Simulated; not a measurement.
Which way does CuS2 + SnSe2 ⇌ CuSe2 + SnS2 run?

Plane-wave DFT with scalar-relativistic PAW potentials, cutoff 420 eV, Γ-centred meshes chosen by cell and gap, Gaussian smearing with energies taken to zero width. Every cell was relaxed (cell and atoms) in a run of its own, within the symmetry of its start. Functional: PBE.

Total energies hold large constants for each element; a whole number of eV per atom of each element is taken off below, which cancels in a balanced reaction.

| compound | lowest structure computed | structures tried | V (Å³/atom) | gap on mesh (eV) | E (eV per formula unit, common shift removed) |
| --- | --- | --- | --- | --- | --- |
| CuS2 | Pa-3 | 4 | 16.44 | 0.00 | -0.5888 |
| SnSe2 | P-3m1 | 6 | 30.17 | 0.70 | -1.3974 |
| CuSe2 | Pnnm | 7 | 20.00 | 0.00 | -0.5944 |
| SnS2 | P6_3mc | 9 | 27.64 | 1.51 | -1.4851 |

Work out the reaction energy at 0 K.

ΔE = E(CuSe2) + E(SnS2) − E(CuS2) − E(SnSe2) = -0.093 eV, or -9.0 kJ per mole of reaction (-15.6 meV/atom). The right side is lower: Cu takes Se and Sn takes S. All four are computed as solids; where they are solids at ordinary conditions entropy changes little. A lower structure that wasn't tried would shift the value, and mixed crystals may lie lower than either side. This functional puts SnS2 lowest in P6_3mc, which isn't its usual phase at room temperature.

Each cell of SnS2, SnSe2 holds layers, and where no dispersion correction was added their binding is poorly described.

Timing: 4 timed runs behind this (PBE cell relaxation; inputs of 3 to 12 atoms) took 20 s to 4.6 min of wall time each, on one thread of various AMD EPYC, Arm Neoverse and Intel Xeon processors. Launch command: `dft run input.yaml --threads 1 --pin off --max-ram 2560MiB --backend cpu --events-out ev --progress --plain --runs-dir out`. The hosts were shared, so the times are rough. The program was a development build.
